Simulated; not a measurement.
Crystal: AgAu.

```
Au Ag
1.0
     1.45759    0.84154    4.73064
    -1.45759    0.84154    4.73064
     0.00000   -1.68308    4.73064
Au Ag
1 1
Cartesian
  0.0000 0.0000 7.0960
  0.0000 0.0000 0.0000
```

The cell comes from a database or a generator and needn't be the stable form of this composition.

```yaml
Program: an electronic-structure code
Task: relaxation of cell and atoms
Functional: HSE06
Potentials_or_basis: built-in PAW
Cutoff: "420 eV (not typed: the program's choice for these potentials)"
k_mesh: 6 × 6 × 6
Occupations: fermi-dirac, width 0.05 eV
Spin: no spin polarisation
```

At the start: volume 17.41 Å³/atom.

**Question.** How do energy, volume and symmetry change on relaxing?

**Answer.** It ends after 6 steps and the volume is 17.67 Å³/atom (+1.5 %); space group R-3m (No. 166, to 0.05 Å).

Step by step:
```csv
step,energy change (eV),largest force (eV/Å),volume (Å³)
1,0.0000,0.0000,34.82
2,-0.0003,0.0000,36.10
3,-0.0056,0.0000,35.48
4,-0.0067,0.0000,35.42
5,-0.0069,0.0000,35.33
6,-0.0073,0.0000,35.33
```

Final structure:
```
Au Ag
1.0
     1.47884    0.85381    4.66354
    -1.47884    0.85381    4.66354
     0.00000   -1.70762    4.66354
Au Ag
1 1
Cartesian
  0.0000 0.0000 6.9953
  0.0000 0.0000 0.0000
```

Caveat: the k mesh is coarse (spacing up to 0.42 Å⁻¹), so the values aren't converged, least of all with exact exchange; the plane-wave basis is chosen anew once the cell has moved, so the energies of steps on either side of that aren't comparable; the PAW data sets come from PBE, with cores solved anew for the run's functional, which leaves a small shift of forces and pressure.

Time and hardware: the HSE06 cell relaxation behind this (2 atoms in its input) took 67 s of wall time on one NVIDIA H100 GPU, with 2 threads of AMD EPYC 7R13 (Zen 3). The host was shared, and the program was a development build.
